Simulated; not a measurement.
The system is SnAu (Yuanjiangite).

```
CELL_PARAMETERS angstrom
4.31400 0.00000 0.00000
-2.15700 3.73603 0.00000
0.00000 0.00000 5.51200
ATOMIC_POSITIONS crystal
Au 0.00000 0.00000 0.50000
Au 0.00000 0.00000 0.00000
Sn 0.66667 0.33333 0.75000
Sn 0.33333 0.66667 0.25000
```

Base run:

```yaml
Program: an electronic-structure code
Functional: r2SCAN
Potentials_or_basis: built-in PAW
Cutoff: "500 eV (not typed: the program's choice for these potentials)"
k_mesh: 7 × 7 × 5
Occupations: fermi-dirac, width 0.05 eV
Spin: no spin polarisation
```

Its results: band gap on the k mesh none (metal or under the smearing width); pressure 3.3 GPa.

**Question.** After a change of settings the same cell gave: band gap on the k mesh none (metal or under the smearing width); pressure 6.6 GPa. Which change was it?
A. functional from r2SCAN to HSEsol; cutoff from 500 eV (not typed: the program's choice for these potentials) to 420 eV (not typed: the program's choice for these potentials); k mesh from 7 × 7 × 5 to 4 × 4 × 3
B. functional from r2SCAN to PBE; cutoff from 500 eV (not typed: the program's choice for these potentials) to 420 eV (not typed: the program's choice for these potentials)
C. functional from r2SCAN to RPBE; cutoff from 500 eV (not typed: the program's choice for these potentials) to 420 eV (not typed: the program's choice for these potentials)
D. functional from r2SCAN to revPBE; cutoff from 500 eV (not typed: the program's choice for these potentials) to 420 eV (not typed: the program's choice for these potentials)

**Answer.** B.

Caveats: spin-orbit coupling is left out, which moves the levels of the heavy elements; the PAW data sets come from PBE, with cores solved anew for the run's functional, which leaves a small shift of forces and pressure (some runs).

Cost: 10 timed runs behind this (inputs of 4 atoms) took 1.1 s to 4 min of wall time each (median 4.9 s), on 2 threads of AMD EPYC 9R45 (Zen 5) or Intel Xeon Platinum 8488C (Sapphire Rapids). Among them: PBE single point (2 runs), 1.1 to 1.7 s each; RPBE band structure, 2.8 s; revPBE band structure, 4.3 s; PBE band structure, 5.5 s; r2SCAN band structure, 6.2 s; HSEsol band structure, 4 min. Each time covers all that its run computed. The hosts were shared with other jobs. The program was a development build.
